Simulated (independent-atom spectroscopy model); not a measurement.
NiAgO₂: neutron scattering length density

Material: NiAgO₂, density 7.199 g/cm³ (from a cell in the Crystallography Open Database). Calculated from tabulated bound coherent scattering lengths (real part) and cross sections, with absorption scaled as 1/v; nuclear scattering only.

Wavelength 10 Å.

- Scattering length density: 6.08 × 10⁻⁶ Å⁻²
- Absorption coefficient: 8.23 cm⁻¹
- Incoherent coefficient: 0.126 cm⁻¹
- N × coherent cross section (no crystal structure): 0.571 cm⁻¹
- 1/e length, absorption and incoherent: 1.20 mm
- X-ray scattering length density at Cu Kα (rₑNΣf₁, Henke): 54.3 × 10⁻⁶ Å⁻²
